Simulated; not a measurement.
## SiO2 (P3_221), zone-centre modes

These are results of an electronic-structure code, DFT r2SCAN, scalar-relativistic, plane waves, PAW, not measurements. Settings: plane waves to 500 eV, k-mesh 6×6×4 (Γ-centred), Gaussian smearing 0.05 eV. No spin polarisation.

The undisturbed cell (relaxed at this level):

```xyz
9
Lattice="4.9207 0.0000 0.0000 -2.4604 4.2615 0.0000 0.0000 0.0000 5.4147" Properties=species:S:1:pos:R:3 pbc="T T T"
Si    2.3071    0.0000    3.6098
Si   -1.1536    1.9980    1.8049
Si    1.3068    2.2635    0.0000
O     0.3079    1.7609    1.1671
O     0.7814    3.6477    4.7769
O    -1.0894    3.1144    2.9720
O     1.3710    1.1471    4.2476
O     2.7683    2.5006    0.6378
O     3.2418    0.6138    2.4427
```

Harmonic modes by finite displacements of 0.02 Å, without the LO–TO term.

At this geometry, is the structure stable against these modes?

Yes: no mode is imaginary beyond 10 cm⁻¹, and only the three translations lie near zero.

List the wavenumbers in cm⁻¹.

0, 0, 0, 130, 130, 212, 264, 264, 353, 360, 390, 390, 448, 448, 463, 494, 695, 695, 776, 795, 795, 1071, 1071, 1079, 1087, 1163, 1163.

Cost: 1 run of about 4.2 core-minutes, on Intel Xeon 6975P-C (Granite Rapids) (shared hosts).